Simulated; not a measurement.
Crystal: MgNi3C.

```
Ni Mg C
1.0
     3.80890    0.00000    0.00000
     0.00000    3.80890    0.00000
     0.00000    0.00000    3.80890
Ni Mg C
3 1 1
Cartesian
  1.9044 1.9044 0.0000
  1.9044 0.0000 1.9044
  0.0000 1.9044 1.9044
  0.0000 0.0000 0.0000
  1.9044 1.9044 1.9044
```

```yaml
Program: an electronic-structure code
Task: relaxation of cell and atoms
Functional: BLYP
Dispersion: D3(BJ)
Potentials_or_basis: built-in PAW
Cutoff: "420 eV (not typed: the program's choice for these potentials)"
k_mesh: 7 × 7 × 7
Occupations: fermi-dirac, width 0.05 eV
Spin: collinear spin, ferromagnetic start
Starting_moments: "[1.0, 1.0, 1.0, 0.0, 0.0] μB"
```

At the start: volume 11.05 Å³/atom.

Task: How do energy, volume and symmetry change on relaxing?

Result: It ends after 5 steps and the volume is 10.74 Å³/atom (-2.9 %); space group Pm-3m (No. 221, to 0.05 Å); moment 0.00 μB per cell.

Step by step:
```
step  energy change (eV)  largest force (eV/Å)  volume (Å³)
   1              0.0000                0.0000        55.26
   2             -0.0196                0.0000        54.47
   3             -0.0270                0.0000        53.63
   4             -0.0270                0.0000        53.68
   5             -0.0255                0.0000        53.68
```

Final structure:
```
Ni Mg C
1.0
     3.77236    0.00000    0.00000
     0.00000    3.77236    0.00000
     0.00000    0.00000    3.77236
Ni Mg C
3 1 1
Direct
  0.50000 0.50000 0.00000
  0.50000 0.00000 0.50000
  0.00000 0.50000 0.50000
  0.00000 0.00000 0.00000
  0.50000 0.50000 0.50000
```

Caveat: the plane-wave basis is chosen anew once the cell has moved, so the energies of steps on either side of that aren't comparable; the PAW data sets come from PBE, with cores solved anew for the run's functional, which leaves a small shift of forces and pressure; the starting moments weren't kept.

Run time: the BLYP+D3(BJ) cell relaxation behind this (5 atoms in its input) took 11 s (wall time) on 2 threads of Intel Xeon 6975P-C (Granite Rapids), with a peak memory of 0.47 GiB. The command was `dft run input.yaml --threads 2 --pin off --max-ram 5632MiB --backend cpu --events-out ev --progress --plain --runs-dir out`. The host was shared, so the time is rough. The program was a development build.
